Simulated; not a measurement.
Structures of CdH2O2: which is lowest?

Plane-wave DFT with scalar-relativistic PAW potentials, cutoff 420 eV, Γ-centred meshes chosen by cell and gap, Gaussian smearing with energies taken to zero width. Every cell was relaxed (cell and atoms) in a run of its own, within the symmetry of its start. Functional: PBE.

Relaxed structures (starts from databases or built by putting these elements on another compound's sites):
A. P3m1, 5 atoms in the computed cell, a = 3.828 Å, c = 4.797 Å; sites (symmetry × multiplicity) Cd 3m. × 1, H 3m. × 1 + 3m. × 1, O 3m. × 1 + 3m. × 1; start: database
B. Cm, 10 atoms in the computed cell, a = 6.205 Å, b = 11.275 Å, c = 3.258 Å, β = 110.3°; sites (symmetry × multiplicity) Cd 1 × 4, H 1 × 4 + m × 2 + m × 2, O 1 × 4 + m × 2 + m × 2; start: database
C. P4/mbm, 10 atoms in the computed cell, a = 5.618 Å, c = 3.092 Å; sites (symmetry × multiplicity) Cd 4/m.. × 2, H m.2m × 4, O m.2m × 4; start: built
D. P4/mbm, 10 atoms in the computed cell, a = 5.983 Å, c = 2.477 Å; sites (symmetry × multiplicity) Cd 4/m.. × 2, H m.2m × 4, O m.2m × 4; start: built

Task: Rank them by energy. Could pressure change the order?

Result:
| structure | group | E − E(lowest) (meV/atom) | V (Å³/atom) | gap on mesh (eV) |
| --- | --- | --- | --- | --- |
| B | Cm | 0.0 | 10.69 | 0.97 |
| C | P4/mbm | 90 | 9.76 | 0.63 |
| A | P3m1 | 115 | 12.18 | 1.45 |
| D | P4/mbm | 542 | 8.87 | 0.00 |

B is lowest, 90 meV/atom under C. C is denser by 0.93 Å³/atom, so pressure favours it: ΔE/ΔV, with ΔE in eV and 1 eV/Å³ = 160.2 GPa, gives about 15 GPa for equal enthalpy if both cells were rigid; at such pressures compression changes ΔV much, so this is a scale only. Other structures may lie lower than all of these, and vibrations aren't counted.

Cost: 4 timed runs behind this (PBE cell relaxation; inputs of 5 to 10 atoms) took 57 s to 13 min of wall time each, on one thread of Arm Neoverse V1 or Intel Xeon at 2.5 GHz (Skylake/Cascade Lake). Launch command: `dft run input.yaml --threads 1 --pin off --max-ram 2560MiB --backend cpu --events-out ev --progress --plain --runs-dir out`. The hosts were shared, so the times are rough. The program was a development build.
